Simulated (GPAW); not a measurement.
Input of a GPAW 26.7.0 run:

File run.py:

```python
import numpy as np
from ase.dft.bandgap import bandgap
from ase.io import read, write
from ase.units import GPa
from gpaw import GPAW, PW
from gpaw.spinorbit import soc_eigenstates

atoms = read('SnS2.cif')

calc = GPAW(mode=PW(600),
            xc='MGGA_X_SCAN+MGGA_C_SCAN',
            kpts={'size': (6, 6, 3), 'gamma': True},
            occupations={'name': 'fermi-dirac', 'width': 0.05},
            nbands=24,
            convergence={'density': 1e-05, 'energy': 1e-05},
            maxiter=150,
            txt='gpaw.txt')
atoms.calc = calc
energy = atoms.get_potential_energy()
forces = atoms.get_forces()
stress = atoms.get_stress()
calc.write('gs.gpw')
write('result.traj', atoms)
print(f'Energy: {energy:.6f} eV')
print('Forces (eV/A):')
print(forces.round(4))
print('Stress (GPa):', (stress / GPa).round(3))
print('Fermi level:', round(calc.get_fermi_level(), 4), 'eV')
print(f'Gap: {bandgap(calc)[0]:.4f} eV, direct: {bandgap(calc, direct=True)[0]:.4f} eV')

path = atoms.cell.bandpath('GMKGALHA,LM,KH', npoints=100, eps=1e-4)
bs_calc = calc.fixed_density(kpts=path, symmetry='off', nbands=38,
                             convergence={'bands': 'CBM+6.0', 'eigenstates': 1e-6}, txt='bands.txt')
bs = bs_calc.band_structure()
bs.write('bs.json')
print(f'Gap on the path: {bandgap(bs_calc)[0]:.4f} eV')

soc = soc_eigenstates(bs_calc, theta=0, phi=0, ignore_xc_potential=True)
np.savetxt('soc_bands.dat', soc.eigenvalues(), fmt='%.4f')
mesh = soc_eigenstates('gs.gpw', theta=0, phi=0, ignore_xc_potential=True)
np.savetxt('soc_mesh.dat', mesh.eigenvalues(), fmt='%.4f')
print('Fermi level with spin-orbit coupling:', round(mesh.fermi_level, 4), 'eV')
```

SnS2.cif

```cif
data_SnS2
_cell_length_a 3.63900000
_cell_length_b 3.63900000
_cell_length_c 5.86800000
_cell_angle_alpha 90.00000000
_cell_angle_beta 90.00000000
_cell_angle_gamma 120.00000000
_space_group_name_H-M_alt 'P-3m1'
_space_group_name_Hall '-P 3 2"'
_space_group_IT_number 164
loop_
_space_group_symop_operation_xyz
'x,y,z'
'-x,-y,-z'
'-y,x-y,z'
'y,-x+y,-z'
'-x+y,-x,z'
'x-y,x,-z'
'y,x,-z'
'-y,-x,z'
'x-y,-y,-z'
'-x+y,y,z'
'-x,-x+y,-z'
'x,x-y,z'
loop_
_atom_site_label
_atom_site_type_symbol
_atom_site_symmetry_multiplicity
_atom_site_Wyckoff_symbol
_atom_site_fract_x
_atom_site_fract_y
_atom_site_fract_z
_atom_site_occupancy
Sn1 Sn 1 a 0.0000000000 0.0000000000 0.0000000000 1
S1 S 2 d 0.6666666667 0.3333333333 0.7500000000 1
```

Potentials or basis: GPAW PAW data sets (gpaw-data 1.2.1), pw.

The run is started by

```sh
$ OMP_NUM_THREADS=1 python run.py
```

Task: Estimate the band gap on the k mesh.

Result: 1.71 eV, indirect (least direct gap 2.30 eV).

Task: Estimate the pressure.

Result: 1.6 GPa.

Task: Estimate the band gap along the path.

Result: 1.70 eV, indirect (least direct gap 2.25 eV).

Task: What does it give for the largest force?

Result: 0.063 eV/Å.

Levels at the corners of the path, in eV from the valence-band top:
| point | band 22 | band 23 | band 24 | band 25 | band 26 | band 27 | band 28 | band 29 | band 30 | band 31 |
| --- | --- | --- | --- | --- | --- | --- | --- | --- | --- | --- |
| Γ | -0.44 | -0.40 | -0.40 | -0.01 | -0.01 | 2.36 | 2.36 | 4.08 | 4.08 | 5.62 |
| M | -2.68 | -1.07 | -1.07 | -0.34 | -0.34 | 1.98 | 1.98 | 4.91 | 4.91 | 6.36 |
| K | -3.36 | -1.48 | -1.48 | -1.47 | -1.47 | 2.29 | 2.29 | 7.36 | 7.36 | 7.62 |
| Γ | -0.44 | -0.40 | -0.40 | -0.01 | -0.01 | 2.36 | 2.36 | 4.08 | 4.08 | 5.62 |
| A | -0.75 | -0.29 | -0.29 | -0.25 | -0.25 | 3.51 | 3.51 | 4.16 | 4.16 | 5.37 |
| L | -1.87 | -0.78 | -0.78 | -0.69 | -0.69 | 1.77 | 1.77 | 5.10 | 5.10 | 5.94 |
| H | -3.75 | -0.39 | -0.39 | -0.37 | -0.37 | 3.38 | 3.38 | 5.70 | 5.70 | 5.93 |
| A | -0.75 | -0.29 | -0.29 | -0.25 | -0.25 | 3.51 | 3.51 | 4.16 | 4.16 | 5.37 |
| L | -1.87 | -0.78 | -0.78 | -0.69 | -0.69 | 1.77 | 1.77 | 5.10 | 5.10 | 5.94 |
| M | -2.68 | -1.07 | -1.07 | -0.34 | -0.34 | 1.98 | 1.98 | 4.91 | 4.91 | 6.36 |
| K | -3.36 | -1.48 | -1.48 | -1.47 | -1.47 | 2.29 | 2.29 | 7.36 | 7.36 | 7.62 |
| H | -3.75 | -0.39 | -0.39 | -0.37 | -0.37 | 3.38 | 3.38 | 5.70 | 5.70 | 5.93 |

Caveat: spin-orbit coupling was added after a scalar SCF, so levels and gaps hold it while energy, forces, pressure and moments don't; this program's spin-orbit splittings come out too wide for heavy elements; the PAW data sets were made with another functional, which shifts forces and pressure a little.

The SCAN band structure behind this (3 atoms in its input) took 5.4 min on one thread of Arm Neoverse V1. The host was shared with other jobs, which can slow a run.
